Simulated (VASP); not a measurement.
Crystal: SrFeO3.

```xyz
5
Lattice="3.8288 0.0000 0.0000 0.0000 3.8288 0.0000 0.0000 0.0000 3.8288" Properties=species:S:1:pos:R:3 pbc="T T T"
Sr    0.0000    0.0000    0.0000
Fe    1.9144    1.9144    1.9144
O     1.9144    1.9144    0.0000
O     1.9144    0.0000    1.9144
O     0.0000    1.9144    1.9144
```

The cell is a database's computed one.

Base run:

| Property | Result |
| --- | --- |
| Program | VASP 6.6.1 |
| Functional | PBEsol |
| Potentials or basis | VASP PAW PBE potentials, release 64 (Sr_sv, Fe, O) |
| Cutoff | 520 eV |
| k mesh | 5 × 5 × 5 |
| Occupations | fermi-dirac, width 0.05 eV |
| Spin | collinear spin, ferromagnetic start |
| Starting moments | [0.0, 3.0, 0.0, 0.0, 0.0] μB |

Its results: band gap on the k mesh none (metal or under the smearing width); pressure -5.9 GPa.

Task: After a change of settings the same cell gave: band gap on the k mesh none (metal or under the smearing width); pressure -10.1 GPa. Which change was it?
A. spin from collinear spin, ferromagnetic start to no spin polarisation
B. spin from collinear spin, ferromagnetic start to collinear spin, random start; moments at the start from [0.0, 3.0, 0.0, 0.0, 0.0] to [0.0, -2.02, 0.0, 0.0, 0.0]
C. moments at the start from [0.0, 3.0, 0.0, 0.0, 0.0] to [0.0, 4.5, 0.0, 0.0, 0.0]

Result: A.

Caveats: the PAW data sets were made with another functional, which shifts forces and pressure a little; semilocal functionals often make such compounds metallic where correlation or magnetic order opens a gap, which also shifts bond lengths; a cell with one magnetic atom can't hold antiferromagnetic order, which such compounds often take (some runs).

Run times: 4 timed runs behind this (PBEsol single point; inputs of 5 atoms) needed 54 to 91 s of wall time each, on one MPI rank of AMD EPYC 7R43 (Zen 3). Launch command: `mpirun -np 1 vasp_std > vasp.out`. The hosts were shared with other jobs, which can slow a run.
